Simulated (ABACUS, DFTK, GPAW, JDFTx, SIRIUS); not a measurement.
**Equation of state of HgF2 under PBEsol**

```cif
data_structure
_symmetry_space_group_name_H-M 'Fm-3m'
_symmetry_Int_Tables_number 225
_cell_length_a 5.5400
_cell_length_b 5.5400
_cell_length_c 5.5400
_cell_angle_alpha 90.000
_cell_angle_beta 90.000
_cell_angle_gamma 90.000
_cell_volume 170.03
loop_
_atom_site_label
_atom_site_type_symbol
_atom_site_symmetry_multiplicity
_atom_site_Wyckoff_symbol
_atom_site_fract_x
_atom_site_fract_y
_atom_site_fract_z
_atom_site_occupancy
Hg1 Hg 4 a 0.00000 0.00000 0.00000 1
F1 F 8 c 0.25000 0.25000 0.75000 1
```

The cell was scaled at fixed shape and fractions and run with ABACUS, PseudoDojo NC SR 0.4.1 PBEsol standard, plane waves, cutoff 1143 eV; PBEsol, k mesh 8 × 8 × 8 on the cell of 3 atoms, fermi-dirac occupations of 0.05 eV, no spin polarisation, no spin-orbit coupling. Energies are those that the program minimises, any entropy of the smearing included.

```csv
V (Å³/atom),energy over the lowest row (meV/atom)
13.3191,15.841
13.6025,6.225
13.8859,1.117
14.1693,0.000
14.4527,?
14.7361,7.962
15.0194,16.272
```

Problem. Fit the third-order Birch-Murnaghan form, give V0, B0 and B′, and predict the energy left open.

Solution. With y = (V0/V)^(2/3), E = E0 + (9 V0 B0/16) [(y - 1)³ B′ + (y - 1)² (6 - 4y)]. Least squares through the rows shown give V0 = 14.1121 Å³/atom, E0 = -0.073 meV, B0 = 101.8 GPa (1 eV/Å³ = 160.218 GPa) and B′ = 5.06, with a largest miss of 0.004 meV. At V = 14.4527 the form with these constants gives 2.416 meV; the run gave 2.418 meV an atom. Other set-ups at this level, from all their volumes (Å³/atom, GPa): DFTK, PseudoDojo SR PBEsol 0.4.1 standard (PBEsol): V0 14.115, B0 101.8; GPAW, PAW data sets generated for this functional: V0 14.244, B0 101.2; JDFTx, PseudoDojo-SR-PBEsol-0.4.1-standard with smoothed tails: V0 14.115, B0 101.8; SIRIUS, PseudoDojo 0.4.1 PBEsol standard (scalar relativistic): V0 14.114, B0 101.8.

Wall-clock times with 3 atoms in the input, where recorded: PBEsol equation of state in GPAW, 3.3 min on one thread. The hosts were shared with other jobs, which can slow a run.
